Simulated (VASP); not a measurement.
# InAs (P6_3mc) in VASP: settings compared

Aim: see how the results for InAs move with the level of theory and the settings. Levels: PBE, PBEsol. Tasks: equation of state.

Program: VASP 6.6.1. These are calculated values, not measurements. Logs are shortened: lines on timing, memory, paths and dates and some standing lists are left out, and cuts for length are marked.

## Step 1: The crystal as given

The structure is hexagonal, space group P6_3mc (No. 186). Conventional cell: a = 4.311 Å, b = 4.311 Å, c = 7.089 Å, α = 90.00°, β = 90.00°, γ = 120.00°. Around In (site symmetry 3m) lie 4 As at 2.64 to 2.65 Å. As (site symmetry 3m) has 4 In at 2.64 to 2.65 Å as nearest neighbours.

Measurements of this composition are mostly on another form, of space group No. 216.

## Step 2: Equation of state, PBE, 26.82 Å³/atom (volume scaled by 0.94)

File INCAR:

```
  PREC = Accurate
  ENCUT = 520
  EDIFF = 1E-7
  ISMEAR = -1
  SIGMA = 0.05
  LREAL = F
  LASPH = T
  NELM = 60
  ALGO = Normal
  ISIF = 2
  LWAVE = F
  LCHARG = F
  GGA = PE
  NBANDS = 26
```

File KPOINTS:

```
regular mesh
0
Gamma
  7 7 4
```

File POSCAR:

```
InAs
1.0
    4.2233872557      0.0000000000      0.0000000000
   -2.1116936279      3.6575606535      0.0000000000
    0.0000000000      0.0000000000      6.9440758818
In As
2 2
Direct
    0.3333333333      0.6666666667      0.0005881400
    0.6666666667      0.3333333333      0.5005881400
    0.3333333333      0.6666666667      0.3749118600
    0.6666666667      0.3333333333      0.8749118600
```

Potentials or basis: VASP PAW PBE potentials, release 64 (In_d, As).

The run is started by

```sh
$ cat potpaw_PBE.64/In_d/POTCAR potpaw_PBE.64/As/POTCAR > POTCAR
$ mpirun -np 1 vasp_std > vasp.out
```

OUTCAR:

```text
PREC = Accurate
   ENCUT = 520
   EDIFF = 1E-7
   ISMEAR = -1
   LREAL = F
   LASPH = T
   NELM = 60
   ISIF = 2
   GGA = PE

 Found     24 irreducible k-points:

 Following reciprocal coordinates:
            Coordinates               Weight
  0.000000  0.000000  0.000000      1.000000
  0.142857  0.000000  0.000000      6.000000
  0.285714  0.000000  0.000000      6.000000
  0.428571  0.000000  0.000000      6.000000
  0.142857  0.142857  0.000000      6.000000
  0.285714  0.142857  0.000000     12.000000
   k-points           NKPTS =     24   k-points in BZ     NKDIM =     24   number of bands    NBANDS=     26
   number of dos      NEDOS =    301   number of ions     NIONS =      4
   total plane-waves  NPLWV =  55296
   dimension x,y,z NGX =    32 NGY =   32 NGZ =   54
   dimension x,y,z NGXF=    64 NGYF=   64 NGZF=  108
   ions per type =               2   2
   NGX,Y,Z   is equivalent  to a cutoff of  12.60, 12.60, 12.93 a.u.
   NGXF,Y,Z  is equivalent  to a cutoff of  25.19, 25.19, 25.86 a.u.
 SYSTEM =  unknown system
   PREC   = accura    normal or accurate (medium, high low for compatibility)
   ISTART =      0    job   : 0-new  1-cont  2-samecut
   ICHARG =      2    charge: 1-file 2-atom 10-const
   ISPIN  =      1    spin polarized calculation?
   LNONCOLLINEAR =      F non collinear calculations
   LSORBIT =      F    spin-orbit coupling
   LASPH  =      T    aspherical Exc in radial PAW
   ENCUT  =  520.0 eV  38.22 Ry    6.18 a.u.   7.85  7.85 12.91*2*pi/ulx,y,z
   NELM   =     60;   NELMIN=  2; NELMDL= -5     # of ELM steps
   EDIFF  = 0.1E-06   stopping-criterion for ELM
   LREAL  =      F    real-space projection
   EDIFFG = 0.1E-05   stopping-criterion for IOM
   NSW    =      0    number of steps for IOM
   IBRION =     -1    ionic relax: 0-MD 1-quasi-New 2-CG
   NFREE  =      0    steps in history (QN), initial steepest desc. (CG)
   ISIF   =      2    stress and relaxation
   ISYM   =      2    0-nonsym 1-usesym 2-fastsym
   POTIM  = 0.5000    time-step for ionic-motion
   TEBEG  =    0.0;   TEEND  =   0.0 temperature during run
   PSTRESS=    0.0 pullay stress
   NELECT =      36.0000    total number of electrons
   NUPDOWN=      -1.0000    fix difference up-down
   EMIN   =  10.00;   EMAX   =-10.00  energy-range for DOS
   EFERMI =   0.00;   METHOD = LEGACY
   ISMEAR =    -1;   SIGMA  =   0.05  broadening in eV -4-tet -1-fermi 0-gaus
   EFERMI_NEDOS =   21; number of points for ismear=-14 and -15
   IALGO  =     38    algorithm
   IMIX   =      4    mixing-type and parameters
     AMIX     =   0.40;   BMIX     =  1.00
     AMIX_MAG =   1.60;   BMIX_MAG =  1.00
  volume/ion in A,a.u.               =      26.82       180.97
  Fermi-wavevector in a.u.,A,eV,Ry     =   1.137680  2.149903 17.610228  1.294315
  Thomas-Fermi vector in A             =   2.274385
   LORBIT       =      0    0 simple, 1 ext, 2 COOP (PROOUT), +10 PAW based schemes
   GGA     = PE    functional components
   LHFCALC =     F    Hartree Fock is set to
   AEXX    =    0.0000 exact exchange contribution
   IVDW    =     0    specifies the selected vdW correction
   LEPSILON=     F    determine dielectric tensor
   LRPA    =     F    only Hartree local field effects (RPA)
 non-spin polarized calculation
  energy-cutoff  :      520.00
  volume of cell :      107.27
 maximum number of plane-waves:      2902
 NGX is ok and might be reduce to    32
   NGX = 15   NGY = 15   NGZ = 25

 number of electron      35.9999994 magnetization

 Free energy of the ion-electron system (eV)
  ---------------------------------------------------
  ext. energy  EPLUGINS =         0.00000000
  ---------------------------------------------------
  free energy    TOTEN  =       -15.20107930 eV

  energy without entropy =      -15.19991936  energy(sigma->0) =      -15.20049933

 E-fermi :   4.9230     XC(G=0):  -9.2200

 val. band max:        4.8971714479   @ k =   0.0000   0.0000   0.0000
 cond. band min:       5.6564060496   @ k =   0.0000   0.0000   0.0000
 fundamental gap:      0.7592346017
 Fermi energy:         4.9230127150

 k-point     1 :       0.0000    0.0000    0.0000
  band No.  band energies     occupation
      1      -9.7800      2.00000
      2      -9.6404      2.00000
      3      -9.6352      2.00000
      4      -9.6352      2.00000
      5      -9.6130      2.00000
      6      -9.6130      2.00000
[... 18 lines left out ...]
     25      10.2448      0.00000
     26      12.1740      0.00000

 k-point     2 :       0.1429    0.0000    0.0000
  band No.  band energies     occupation
      1      -9.7921      2.00000
      2      -9.6661      2.00000
      3      -9.6320      2.00000
      4      -9.6268      2.00000
      5      -9.6023      2.00000
      6      -9.6022      2.00000
[... 18 lines left out ...]
     25      10.9038      0.00000
     26      11.3332      0.00000

 k-point     3 :       0.2857    0.0000    0.0000
  band No.  band energies     occupation
      1      -9.8180      2.00000
      2      -9.7295      2.00000
      3      -9.6162      2.00000
      4      -9.6115      2.00000
      5      -9.5791      2.00000
      6      -9.5778      2.00000
[... 18 lines left out ...]
     25      11.6063      0.00000
     26      11.7114      0.00000

 k-point     4 :       0.4286    0.0000    0.0000
  band No.  band energies     occupation
      1      -9.8362      2.00000
      2      -9.7779      2.00000
      3      -9.6055      2.00000
      4      -9.6035      2.00000
      5      -9.5624      2.00000
      6      -9.5580      2.00000
[... 18 lines left out ...]
     25      12.1477      0.00000
     26      13.2399      0.00000

 k-point     5 :       0.1429    0.1429    0.0000
  band No.  band energies     occupation
      1      -9.8096      2.00000
      2      -9.7116      2.00000
      3      -9.6190      2.00000
      4      -9.6168      2.00000
      5      -9.5868      2.00000
      6      -9.5855      2.00000
[... 18 lines left out ...]
     25      11.1192      0.00000
     26      11.9213      0.00000

 k-point     6 :       0.2857    0.1429    0.0000
  band No.  band energies     occupation
      1      -9.8268      2.00000
      2      -9.7651      2.00000
      3      -9.6101      2.00000
      4      -9.6021      2.00000
      5      -9.5697      2.00000
      6      -9.5673      2.00000
[... 18 lines left out ...]
     25      11.4611      0.00000
     26      11.9517      0.00000

 [... further k-points ...]

------------------------ aborting loop because EDIFF is reached ----------------------------------------

  FORCE on cell =-STRESS in cart. coord.  units (eV):
  Direction    XX          YY          ZZ          XY          YZ          ZX
  --------------------------------------------------------------------------------------
  -------------------------------------------------------------------------------------
  Total        4.1083890      4.1083890      4.0621354     -0.0000000     -0.0000000      0.0000000
  in kB       61.3642238     61.3642238     60.6733642     -0.0000000     -0.0000000      0.0000000
  external PRESSURE =      61.1339373 kB  Pullay stress =       0.0000000 kB

 VOLUME and BASIS-vectors are now :
 -----------------------------------------------------------------------------
  energy-cutoff  :      520.00
  volume of cell :      107.27
      direct lattice vectors                 reciprocal lattice vectors
     4.223387256  0.000000000  0.000000000     0.236776772  0.136703133  0.000000000
    -2.111693628  3.657560654  0.000000000     0.000000000  0.273406266  0.000000000
     0.000000000  0.000000000  6.944075882     0.000000000  0.000000000  0.144007643

 POSITION                                       TOTAL-FORCE (eV/Angst)
 -----------------------------------------------------------------------------------
     -0.00000      2.43837      0.00408        -0.000000      0.000000      0.024158
      2.11169      1.21919      3.47612         0.000000      0.000000      0.024158
     -0.00000      2.43837      2.60342         0.000000      0.000000     -0.024158
      2.11169      1.21919      6.07545        -0.000000     -0.000000     -0.024158
 -----------------------------------------------------------------------------------
    total drift:                               -0.000000      0.000000     -0.000197

  FREE ENERGIE OF THE ION-ELECTRON SYSTEM (eV)
  ---------------------------------------------------
  free  energy   TOTEN  =       -15.2010792958 eV

  energy  without entropy=      -15.1999193553  energy(sigma->0) =      -15.20049933
```

It took 72 s on 1 thread of Intel Xeon Platinum 8559C (Emerald Rapids), shared host; peak memory 0.24 GiB.

What came out:

| Item | Value |
| --- | --- |
| Free energy | -15.2011 eV |
| Pressure | 6.1 GPa |
| Largest force | 0.024 eV/Å |
| Band gap on the k mesh | none (metal or under the smearing width) |

## Step 3: Equation of state, PBE, 27.39 Å³/atom (volume scaled by 0.96)

File INCAR:

```
PREC = Accurate ; ENCUT = 520
EDIFF = 1E-7 ; ISMEAR = -1
SIGMA = 0.05 ; LREAL = False
LASPH = True ; NELM = 60
ALGO = Normal ; ISIF = 2
LWAVE = False ; LCHARG = False
GGA = PE ; NBANDS = 26
```

File KPOINTS:

```
Automatic mesh
0
Gamma
  7 7 4
```

File POSCAR:

```
InAs
1.0
    4.2531303995      0.0000000000      0.0000000000
   -2.1265651998      3.6833189715      0.0000000000
    0.0000000000      0.0000000000      6.9929794359
In As
2 2
Direct
    0.3333333333      0.6666666667      0.0005881400
    0.6666666667      0.3333333333      0.5005881400
    0.3333333333      0.6666666667      0.3749118600
    0.6666666667      0.3333333333      0.8749118600
```

Potentials or basis: VASP PAW PBE potentials, release 64 (In_d, As).

The run is started by

```sh
$ cat potpaw_PBE.64/In_d/POTCAR potpaw_PBE.64/As/POTCAR > POTCAR
$ mpirun -np 1 vasp_std > vasp.out
```

Wall time 66 s (1 thread of Intel Xeon Platinum 8559C (Emerald Rapids), shared host); peak memory 0.24 GiB.

Results (log left out):

* Free energy: -15.2777 eV
* Pressure: 4.6 GPa
* Largest force: 0.019 eV/Å
* Band gap on the k mesh: none (metal or under the smearing width)

## Step 4: Equation of state, PBE, 27.96 Å³/atom (volume scaled by 0.98)

File INCAR:

```
PREC     = Accurate       # precision mode
ENCUT    = 520            # plane-wave cutoff, eV
EDIFF    = 1E-7           # SCF threshold, eV
ISMEAR   = -1             # smearing method
SIGMA    = 0.05           # smearing width, eV
LREAL    = False          # projectors in reciprocal space
LASPH    = True           # aspherical terms in the spheres
NELM     = 80             # most SCF steps
ALGO     = Normal         # electronic algorithm
ISIF     = 2              # what is computed and relaxed
LWAVE    = False          # write WAVECAR
LCHARG   = False          # write CHGCAR
GGA      = PE             # functional
NBANDS   = 26             # bands
```

KPOINTS is that of step 3.

File POSCAR:

```
InAs
1.0
    4.2824632602      0.0000000000      0.0000000000
   -2.1412316301      3.7087219741      0.0000000000
    0.0000000000      0.0000000000      7.0412084043
In As
2 2
Direct
    0.3333333333      0.6666666667      0.0005881400
    0.6666666667      0.3333333333      0.5005881400
    0.3333333333      0.6666666667      0.3749118600
    0.6666666667      0.3333333333      0.8749118600
```

The run is started by

```sh
$ cat potpaw_PBE.64/In_d/POTCAR potpaw_PBE.64/As/POTCAR > POTCAR
$ mpirun -np 1 vasp_std > vasp.out
```

It took 66 s on 1 thread of Intel Xeon Platinum 8559C (Emerald Rapids), shared host; peak memory 0.24 GiB.

The run converged. Its results:

| Item | Value |
| --- | --- |
| Free energy | -15.3338 eV |
| Pressure | 3.2 GPa |
| Largest force | 0.014 eV/Å |
| Band gap on the k mesh | none (metal or under the smearing width) |

(Continued in part 2 of 2.)
